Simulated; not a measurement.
Runs of the program on PtSe2 (Sudovikovite). Symmetry: P-3m1, No. 164, trigonal system. The conventional cell has a = 3.724 Å, b = 3.724 Å, c = 5.062 Å, α = 90.00°, β = 90.00°, γ = 120.00°. Pt (site symmetry -3m) has 6 Se at 2.49 Å as nearest neighbours. Around Se (site symmetry 3m) lie 3 Pt at 2.49 Å.

```csv
level,cutoff (eV),pressure (GPa),largest force (eV/Å)
r2SCAN,292,(b),0.37
PBEsol,292,(a),0.34
PBE,292,7.3,0.59
LDA,293,-0.4,0.20
```

Alike in all rows: task band structure; potentials or basis all-electron LAPW, scalar-relativistic; no spin polarisation; cell as given; k mesh 8 × 8 × 5; smearing fermi-dirac 0.05 eV; basis error allowed 0.002 eV/atom.

Q: Fill in the values left out.

A: (a) 2.1; (b) 4.9.

Run times: 4 timed runs behind this (inputs of 3 atoms) took 24 to 32 s of wall time each, on 2 threads of Arm Neoverse V2. The hosts were shared, so the times are rough. The program was a development build.
